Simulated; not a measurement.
Here are 2 structures of MgF₂, each relaxed with r2SCAN. Computed values for non-magnetic cells; some structures come from databases, others from prototypes and may be hypothetical.

fluorite:
Space group Fm-3m (No. 225). a = 4.923 Å, b = 4.923 Å, c = 4.923 Å, α = 90.00°, β = 90.00°, γ = 90.00°

| atom | site | symmetry | x | y | z |
| --- | --- | --- | --- | --- | --- |
| Mg | 4a | m-3m | 0.0000 | 0.0000 | 0.0000 |
| F | 8c | -43m | 0.2500 | 0.7500 | 0.7500 |

database P4_2/mnm (6 atoms):
Space group P4_2/mnm (No. 136). a = 4.622 Å, b = 4.622 Å, c = 3.046 Å, α = 90.00°, β = 90.00°, γ = 90.00°
```csv
atom,site,symmetry,x,y,z
Mg,2a,m.mm,0.0000,0.0000,0.0000
F,4f,m.2m,0.3030,0.3030,0.0000
```

(1) Which is lowest in energy with r2SCAN, and by how much?

(2) Does the order change among the functionals that relaxed these cells?

(3) What gaps does HSE06 give on these cells?

(4) What gaps does PBE give on these cells?

Answers

(1) Among these cells the lowest with r2SCAN is database P4_2/mnm (6 atoms), 155 meV an atom below the next, fluorite. Other structures, not computed here, could lie lower.

(2) Not for the lowest cell. PBEsol, LDA, PBE agree on the lowest cell. PBEsol: fluorite 135, database P4_2/mnm (6 atoms) 0 meV an atom. LDA: fluorite 121, database P4_2/mnm (6 atoms) 0 meV an atom.

(3) fluorite: 8.70 i (X → Γ); database P4_2/mnm (6 atoms): 9.47 d (Γ) (eV; d direct, i indirect).

(4) fluorite: 6.50 i (X → Γ); database P4_2/mnm (6 atoms): 7.16 d (Γ) (eV; d direct, i indirect).

The meshes of the hybrids are coarse, so their gaps aren't converged to the digits shown.

Run times: 24 timed runs behind this (inputs of 3 to 6 atoms) took 0.8 to 29 s of wall time each (median 6.3 s), on 2 to 4 threads of various AMD EPYC and Arm Neoverse processors, plus one NVIDIA H100 GPU for 3 of the runs. Of these: PBE band structure (4 runs), 0.8 to 3.3 s each on 2 to 4 threads; HSE06 single point (2 runs), 17 to 24 s each on 2 threads, plus one NVIDIA H100 GPU for one of the runs. This isn't a like-for-like benchmark. The hosts were shared, so the times are rough. The program was a development build.
